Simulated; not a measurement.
**MgO with Fe replacing Mg, one structure, two calculations**

Cell: a supercell of MgO (rock salt type, Fm-3m) built from a measured structure from the Crystallography Open Database (COD), with the ions relaxed around the defect (PBE).

Space group Fm-3m (No. 225); a = 12.6510 Å.

```
site  Wyckoff  site symmetry       x       y       z
  Fe       4a           m-3m  0.0000  0.0000  0.0000
 Mg2      48h           m.m2  0.1679  0.1679  0.0000
 Mg5      32f            .3m  0.3332  0.1668  0.1668
Mg15      24e           4m.m  0.5000  0.5000  0.3347
 O28      32f            .3m  0.1662  0.1662  0.1662
 O30      24e           4m.m  0.5000  0.5000  0.1636
 O32      48i           m.m2  0.5000  0.3335  0.3335
 O41       4b           m-3m  0.5000  0.5000  0.5000
```

One atom of each set is listed; the run and its k-mesh use a cell of 54 atoms with edges of 8.95, 8.95, 8.95 Å.

First run. The numbers come from a DFT calculation (PBE, plane waves and PAW, scalar-relativistic, collinear spin, 420 eV cutoff, Γ-centred 3×3×3 k-points, Fermi–Dirac smearing 0.01 eV, cell charge +1). Start moments as typed (μB): 5 on each Fe, none on the rest. The program fits them to the shells of the files, so those used differ somewhat.

```json
{"site": "Fe", "V_zz (10²¹ V/m²)": "<0.005", "η": "–", "m (μB)": "3.81"}
{"site": "Mg2", "V_zz (10²¹ V/m²)": "-0.26", "η": "0.15", "m (μB)": "0.00"}
{"site": "Mg15", "V_zz (10²¹ V/m²)": "0.47", "η": "0.00", "m (μB)": "0.00"}
{"site": "O28", "V_zz (10²¹ V/m²)": "0.039", "η": "0.02", "m (μB)": "0.00"}
{"site": "O30", "V_zz (10²¹ V/m²)": "2.46", "η": "0.00", "m (μB)": "0.12"}
{"site": "O32", "V_zz (10²¹ V/m²)": "0.36", "η": "0.36", "m (μB)": "0.00"}
```

Second run. The same atoms and settings, except that a Hubbard term is added (U = 4.0 eV on Fe d).

**Question.** Given the first result, estimate the second.

**Answer.** 

```
site    V_zz     η  change of V_zz  m (μB)
  Fe  <0.005     –            0.00    3.95
 Mg2   -0.26  0.20            0.00    0.00
Mg15    0.49  0.00           +0.02    0.00
 O28   0.036  0.02            0.00    0.00
 O30    2.89  0.00           +0.43    0.10
 O32    0.35  0.39           -0.01    0.00
```

The largest change of V_zz is on O30, from 2.46 to 2.89. In per cent, |V_zz| changes by +17 on O (all sites that start above 0.5). Other sites with |V_zz| of 0.02 or less aren't listed. Isomer shifts (Fe against α-Fe, from the density at the nucleus and a line fitted to measured compounds for each functional; the lines scatter by about 0.1 mm/s, so smaller changes between functionals mean little): Fe 0.55 → 0.38 mm/s.

The defect repeats with the cell of 54 atoms, so it feels its images: sites between two images don't show the values beside a lone defect, and zeros or small values of η there can come from the images' arrangement. A uniform background compensates the cell's charge.
For the first run: The centre was started off its lattice site, so that it could distort. The cell keeps the host's lattice, where the PBE pressure is 6 GPa (in a charged cell this depends on the convention for the mean potential).
For the second run: The cell keeps the host's lattice, where the PBE+U pressure is 6 GPa (in a charged cell this depends on the convention for the mean potential).

Of two timed runs behind this (inputs of 54 atoms), the shorter needed 3.8 min of wall time and the longer 9.4 min, on 4 threads of Arm Neoverse V1. Launch command: `dft run input.yaml --threads 4 --pin off --max-ram 10240MiB --backend cpu --events-out ev --progress --plain --runs-dir out`. The machines were shared with other jobs. The program was a development build.
